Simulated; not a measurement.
Si: the effect of functional

The system is Si.

```
CELL_PARAMETERS angstrom
3.75311 0.00000 0.00000
-1.87655 3.25028 0.00000
0.00000 0.00000 6.20335
ATOMIC_POSITIONS crystal
Si 0.66667 0.33333 0.93699
Si 0.33333 0.66667 0.43699
Si 0.66667 0.33333 0.56301
Si 0.33333 0.66667 0.06301
```

This isn't the form of Si at room conditions, which is diamond.

The cell isn't the ideal one: volume scaled by 0.94.

Alike in all runs:

* Program: an electronic-structure code
* Task: single point
* Potentials or basis: all-electron LAPW, scalar-relativistic
* Basis error allowed: 0.002 eV/atom
* k mesh: 8 × 8 × 4
* Occupations: fermi-dirac, width 0.05 eV
* Spin: no spin polarisation

Question: One run gave: gap on the mesh 0.46 eV; pressure 7.1 GPa; largest force 0.02 eV/Å. Which functional did it use?
A. LDA
B. r2SCAN
C. PBEsol

Answer: B.

```csv
functional,cutoff,gap on the mesh (eV),pressure (GPa),largest force (eV/Å)
LDA,211 eV (chosen from the basis error),0.18,4.1,0.01
PBEsol,210 eV (chosen from the basis error),0.17,6.0,0.02
r2SCAN,210 eV (chosen from the basis error),0.46,7.1,0.02
```

A k mesh can miss the band edges.

Runs at the PBE level aren't shown here.

Wall times with 4 atoms in the input: LDA single point, 1.6 s; PBEsol single point, 1.7 s; r2SCAN single point, 1.9 s. They ran on 2 threads of AMD EPYC 9R45 (Zen 5). The times give a sense of scale, and aren't a controlled comparison. The hosts were shared, so the times are rough. The program was a development build.
